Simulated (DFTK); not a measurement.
**TiPt under changes of volume**

One of the cells (16.261 Å³/atom); the others are scaled copies at fixed shape and fractional positions:

```xyz
2
Lattice="3.1920 0.0000 0.0000 0.0000 3.1920 0.0000 0.0000 0.0000 3.1920" Properties=species:S:1:pos:R:3 pbc="T T T"
Pt    0.0000    0.0000    0.0000
Ti    1.5960    1.5960    1.5960
```

| Property | Result |
| --- | --- |
| Program | DFTK 0.8.2 |
| Functional | PBE |
| Potentials or basis | dojo.nc.sr.pbe.v0_4_1.standard.upf (PBE) |
| Cutoff | 1143 eV |
| k mesh | 8 × 8 × 8 |
| Occupations | fermi-dirac, width 0.05 eV |
| Spin | no spin polarisation |

```csv
volume (Å³/atom),energy over the lowest point (meV/atom),pressure (GPa)
15.286,?,?
15.611,7.27,5.7
15.936,0.00,1.5
16.261,0.62,-2.1
16.587,8.29,-5.4
16.912,22.26,-8.3
17.237,41.83,-10.9
```

Task: What does the run at 15.286 Å³/atom give?

Result: Energy over the lowest point 23.36 meV/atom; pressure 10.2 GPa.

Worked out: A Birch-Murnaghan fit of order 3 (a polynomial in V^(-2/3)) to the other rows has its minimum at 16.07 Å³/atom with B0 = V·E''(V) = 183 GPa and B' = 4.6. It gives 23.36 meV/atom at 15.286 Å³/atom, against the run's 23.36, and -dE/dV = 10.3 GPa, against 10.2.

Energies are extrapolated to zero smearing.

Time and hardware: 7 timed runs behind this (PBE single point; inputs of 2 atoms) needed 54 to 63 s of wall time each (median 57 s), on one thread of AMD EPYC 9R14 (Zen 4). Launch command: `julia --threads=1 run.jl`. The hosts were shared with other jobs.
